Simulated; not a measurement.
**PH6NO3, one structure, two calculations**

Cell: a Materials Project structure (computed, not necessarily an observed phase), atoms as given.

Space group P2_1/c (No. 14); a = 6.3121, b = 8.2897, c = 8.9531 Å, β = 119.00°.

| site | Wyckoff | site symmetry | x | y | z |
| --- | --- | --- | --- | --- | --- |
| H1 | 4e | 1 | 0.8702 | 0.4551 | 0.6144 |
| H5 | 4e | 1 | 0.8315 | 0.7777 | 0.4618 |
| H9 | 4e | 1 | 0.3592 | 0.7696 | 0.6807 |
| H13 | 4e | 1 | 0.3491 | 0.8525 | 0.5014 |
| H17 | 4e | 1 | 0.2903 | 0.9659 | 0.6353 |
| H21 | 4e | 1 | 0.5759 | 0.9036 | 0.6952 |
| P | 4e | 1 | 0.9417 | 0.6094 | 0.6895 |
| N | 4e | 1 | 0.3961 | 0.8720 | 0.6284 |
| O33 | 4e | 1 | 0.7744 | 0.7316 | 0.5416 |
| O37 | 4e | 1 | 0.8633 | 0.6212 | 0.8256 |
| O41 | 4e | 1 | 0.2111 | 0.6300 | 0.7511 |

One atom of each set is listed.

First run. The numbers come from a DFT calculation (PBE, plane waves and PAW, scalar-relativistic, 420 eV cutoff, Γ-centred 4×3×3 k-points, Fermi–Dirac smearing 0.02 eV).

```
site  V_zz (10²¹ V/m²)     η
  H1              1.66  0.00
  H5              2.40  0.09
  H9              2.43  0.02
 H13              2.74  0.03
 H17              2.40  0.02
 H21              3.18  0.03
   P              3.69  0.21
   N             -0.87  0.97
 O33             11.40  0.64
 O37              8.62  0.28
 O41              7.37  0.09
```

Second run. The same atoms and settings, except that the functional is PBEsol.

Question: Given the first result, estimate the second.

Answer: 

```tsv
site	V_zz	η	change of V_zz
H1	1.67	0.01	+0.01
H5	2.46	0.09	+0.06
H9	2.48	0.02	+0.05
H13	2.79	0.03	+0.05
H17	2.46	0.02	+0.06
H21	3.22	0.03	+0.04
P	3.70	0.23	+0.01
N	-0.85	0.97	+0.02
O33	11.10	0.63	-0.30
O37	8.37	0.28	-0.25
O41	7.10	0.10	-0.27
```

The largest change of V_zz is on O33, from 11.40 to 11.10. In per cent, |V_zz| changes by +1 to +2 on H, 0 on P, -3 on N, -4 to -3 on O (all sites that start above 0.5).

The lattice is static: at room temperature ammonium may turn and average the couplings of its hydrogen.
For the second run: The largest force is 0.3 eV/Å, so the atoms aren't at the calculated equilibrium and relaxing them would move these values.

Of two timed runs behind this (inputs of 44 atoms), the shorter needed 62 s of wall time and the longer 72 s, on one thread of Arm Neoverse V2. Launch command: `dft run input.yaml --threads 1 --pin off --max-ram 2560MiB --backend cpu --events-out ev --progress --plain --runs-dir out`. The hosts were shared, so the times are rough. The program was a development build.
